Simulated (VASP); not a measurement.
# Self-consistent run: exchange mesh reduced by a factor that does not divide the mesh

NKRED thins the mesh of the exact exchange, so it has to divide the number of k points along each axis.

Each of these inputs has this fault, where another one for the same material works.

| Material | Functional | What happens |
|---|---|---|
| Mg, P-3m1 (no. 164) | B3LYP | stops: internal error in FOCK_FCC: number of k-points incorrect 1 144 5 5 |
| BeTe, Imm2 (no. 44) | r2SCANh | stops: internal error in FOCK_FCC: number of k-points incorrect 0 64 5 5 5 |
| Nb, I4/mmm (no. 139) | HSE06 | stops: internal error in FOCK_FCC: number of k-points incorrect 0 216 7 7 |
| Zr, P-3m1 (no. 164) | HSE06 | stops: internal error in FOCK_FCC: number of k-points incorrect 1 144 5 5 |

The input for Mg that works:

INCAR.step1:
```
  ALGO = Normal
  EDIFF = 1E-5
  ENCUT = 260
  GGA = PE
  GGA_COMPAT = F
  ISIF = 2
  ISMEAR = 1
  LASPH = T
  LCHARG = F
  LREAL = F
  LWAVE = T
  NELM = 120
  PREC = Accurate
  SIGMA = 0.1
```

INCAR.step2:
```
  AEXX = 0.2
  AGGAC = 0.81
  AGGAX = 0.72
  ALDAC = 0.19
  ALGO = Normal
  EDIFF = 1E-6
  ENCUT = 260
  GGA = B3
  GGA_COMPAT = F
  HFRCUT = 0
  ISIF = 2
  ISMEAR = 1
  ISTART = 1
  LASPH = T
  LCHARG = F
  LHFCALC = T
  LREAL = F
  LWAVE = F
  NELM = 120
  PREC = Accurate
  PRECFOCK = Normal
  SIGMA = 0.1
```

KPOINTS:
```
Automatic mesh
0
Gamma
  6 6 4
  0 0 0
```

POSCAR:
```
Mg
1.0
    3.2093000000      0.0000000000      0.0000000000
   -1.6046500000      2.7793353284      0.0000000000
    0.0000000000      0.0000000000      5.1581970000
Mg
2
Direct
    0.6666666700      0.3333333300      0.7500000000
    0.3333333300      0.6666666700      0.2595963800
```

Commands (each step's output is kept before the next begins):
```
cat potpaw_PBE.64/Mg/POTCAR > POTCAR
cp INCAR.step1 INCAR
mpirun -np 1 vasp_std > vasp.out
cp INCAR.step2 INCAR
mpirun -np 1 vasp_std > vasp.out
```

Changes against the working input:
```
(step 2)
+ NKRED = 5
```

The faulty run was also given a lower NELM, to keep it short.
